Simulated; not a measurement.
Sb2Pd, relaxation

Launch command:

```bash
dft run input.yaml --threads 2 --pin off --max-ram 3584MiB --backend cpu --events-out ev --progress --plain --runs-dir out
```

input.yaml:

```yaml
crystal:
  lattice:
    - [6.531631, 0.0, 0.0]
    - [0.0, 6.531631, 0.0]
    - [0.0, 0.0, 6.531631]
  atoms:
    - { symbol: Pd, position: [0.0, 0.0, 0.0] }
    - { symbol: Pd, position: [0.5, 0.0, 0.5] }
    - { symbol: Pd, position: [0.5, 0.5, 0.0] }
    - { symbol: Pd, position: [0.0, 0.5, 0.5] }
    - { symbol: Sb, position: [0.384, 0.384, 0.384] }
    - { symbol: Sb, position: [0.116, 0.616, 0.884] }
    - { symbol: Sb, position: [0.884, 0.116, 0.616] }
    - { symbol: Sb, position: [0.616, 0.884, 0.116] }
    - { symbol: Sb, position: [0.616, 0.616, 0.616] }
    - { symbol: Sb, position: [0.884, 0.384, 0.116] }
    - { symbol: Sb, position: [0.116, 0.884, 0.384] }
    - { symbol: Sb, position: [0.384, 0.116, 0.884] }
  symmetry: { tolerance: 0.0003 }
kpoints:
  mp_grid: { grid: [5, 5, 5], shift: [0, 0, 0] }
magnetization:
  spin_polarized: false
scf:
  occupations: { method: fermi_dirac }
  lower_state_search: "off"
hamiltonian:
  pseudopotentials: { kind: paw }
  xc: pbe
basis:
  ecutwfc: 420
  fft_grid_basis: typed
relax:
  max_steps: 60
  cell: { p_target: 0.0 }
  f_tol: 0.03
output:
  forces: true
  stress: true
  eigenvalues: true
  bader: true
  populations: true
  elf: true
  write_potential: true
  volumetric_format: npy
  dos:
    e_range: [-12, 8]
    de: 0.05
    projected: { site_lists: { Pd: [Pd], Sb: [Sb] } }
  write_density: true
checkpoint:
  read: saved_state
```

Origin of the cell: a database entry, scaled a little.

The smearing width isn't typed, so it takes its default of 0.1 eV.

The saved state is a converged single point of the same cell.

Steps («new basis» is an SCF on plane waves selected anew at the same cell):

```csv
step,ΔF (meV/atom),max force component (eV/Å),P (GPa),volume (Å³),SCF iterations,step was
1,0.0,1.208,3.69,278.65,6,accepted
2,-58.3,0.331,-1.63,288.60,7,accepted
3,-72.9,0.184,-0.07,283.26,6,accepted
4,-76.1,0.083,0.28,282.95,6,accepted
5,-76.7,0.000,0.02,283.50,6,accepted
6,-76.9,0.000,0.01,283.50,6,new basis
```

Step 1, with forces in eV/Å:

```xyz
12
Lattice="6.532 0.000 0.000 0.000 6.532 0.000 0.000 0.000 6.532" Properties=species:S:1:pos:R:3:forces:R:3 pbc="T T T" step=1
Pd    0.000    0.000    0.000    0.000    0.000    0.000
Pd    3.266    0.000    3.266    0.000    0.000    0.000
Pd    3.266    3.266    0.000    0.000    0.000    0.000
Pd    0.000    3.266    3.266    0.000    0.000    0.000
Sb    2.508    2.508    2.508   -1.208   -1.208   -1.208
Sb    0.758    4.023    5.774    1.208    1.208   -1.208
Sb    5.774    0.758    4.023   -1.208    1.208    1.208
Sb    4.023    5.774    0.758    1.208   -1.208    1.208
Sb    4.023    4.023    4.023    1.208    1.208    1.208
Sb    5.774    2.508    0.758   -1.208   -1.208    1.208
Sb    0.758    5.774    2.508    1.208   -1.208   -1.208
Sb    2.508    0.758    5.774   -1.208    1.208   -1.208
```

Step 2, with forces in eV/Å:

```xyz
12
Lattice="6.608 0.000 0.000 0.000 6.608 0.000 0.000 0.000 6.608" Properties=species:S:1:pos:R:3:forces:R:3 pbc="T T T" step=2
Pd    0.000    0.000    0.000    0.000    0.000    0.000
Pd    3.304    0.000    3.304    0.000    0.000    0.000
Pd    3.304    3.304    0.000    0.000    0.000    0.000
Pd    0.000    3.304    3.304    0.000    0.000    0.000
Sb    2.423    2.423    2.423    0.331    0.331    0.331
Sb    0.881    4.185    5.728   -0.331   -0.331    0.331
Sb    5.728    0.881    4.185    0.331   -0.331   -0.331
Sb    4.185    5.728    0.881   -0.331    0.331   -0.331
Sb    4.185    4.185    4.185   -0.331   -0.331   -0.331
Sb    5.728    2.423    0.881    0.331    0.331   -0.331
Sb    0.881    5.728    2.423   -0.331    0.331    0.331
Sb    2.423    0.881    5.728    0.331   -0.331    0.331
```

Step 3, with forces in eV/Å:

```xyz
12
Lattice="6.567 0.000 0.000 0.000 6.567 0.000 0.000 0.000 6.567" Properties=species:S:1:pos:R:3:forces:R:3 pbc="T T T" step=3
Pd    0.000    0.000    0.000    0.000    0.000    0.000
Pd    3.284    0.000    3.284    0.000    0.000    0.000
Pd    3.284    3.284    0.000    0.000    0.000    0.000
Pd    0.000    3.284    3.284    0.000    0.000    0.000
Sb    2.431    2.431    2.431    0.184    0.184    0.184
Sb    0.853    4.136    5.715   -0.184   -0.184    0.184
Sb    5.715    0.853    4.136    0.184   -0.184   -0.184
Sb    4.136    5.715    0.853   -0.184    0.184   -0.184
Sb    4.136    4.136    4.136   -0.184   -0.184   -0.184
Sb    5.715    2.431    0.853    0.184    0.184   -0.184
Sb    0.853    5.715    2.431   -0.184    0.184    0.184
Sb    2.431    0.853    5.715    0.184   -0.184    0.184
```

Step 4, with forces in eV/Å:

```xyz
12
Lattice="6.565 0.000 0.000 0.000 6.565 0.000 0.000 0.000 6.565" Properties=species:S:1:pos:R:3:forces:R:3 pbc="T T T" step=4
Pd    0.000    0.000    0.000    0.000    0.000    0.000
Pd    3.283    0.000    3.283    0.000    0.000    0.000
Pd    3.283    3.283    0.000    0.000    0.000    0.000
Pd    0.000    3.283    3.283    0.000    0.000    0.000
Sb    2.458    2.458    2.458   -0.083   -0.083   -0.083
Sb    0.825    4.107    5.740    0.083    0.083   -0.083
Sb    5.740    0.825    4.107   -0.083    0.083    0.083
Sb    4.107    5.740    0.825    0.083   -0.083    0.083
Sb    4.107    4.107    4.107    0.083    0.083    0.083
Sb    5.740    2.458    0.825   -0.083   -0.083    0.083
Sb    0.825    5.740    2.458    0.083   -0.083   -0.083
Sb    2.458    0.825    5.740   -0.083    0.083   -0.083
```

Step 6, with forces in eV/Å:

```xyz
12
Lattice="6.569 0.000 0.000 0.000 6.569 0.000 0.000 0.000 6.569" Properties=species:S:1:pos:R:3:forces:R:3 pbc="T T T" step=6
Pd    0.000    0.000    0.000    0.000    0.000    0.000
Pd    3.285    0.000    3.285    0.000    0.000    0.000
Pd    3.285    3.285    0.000    0.000    0.000    0.000
Pd    0.000    3.285    3.285    0.000    0.000    0.000
Sb    2.452    2.452    2.452    0.000    0.000    0.000
Sb    0.833    4.117    5.737    0.000    0.000    0.000
Sb    5.737    0.833    4.117    0.000    0.000    0.000
Sb    4.117    5.737    0.833    0.000    0.000    0.000
Sb    4.117    4.117    4.117    0.000    0.000    0.000
Sb    5.737    2.452    0.833    0.000    0.000    0.000
Sb    0.833    5.737    2.452    0.000    0.000    0.000
Sb    2.452    0.833    5.737    0.000    0.000    0.000
```

| Quantity | Value |
| --- | --- |
| Free energy lowered by | 76.9 meV/atom |
| Volume change | 1.74 % |
| Final pressure | 0.01 GPa |
| Relaxation steps listed | 6 |
| Gap on the mesh | none (metal) |

Caveats: no spin-orbit coupling, though heavy elements are present; the relaxation held the start's symmetry, so the end may be a saddle point.

The run took 2.1 min on 2 threads of Arm Neoverse V1, with other jobs on the host, peak memory 0.83 GiB, from a saved density.
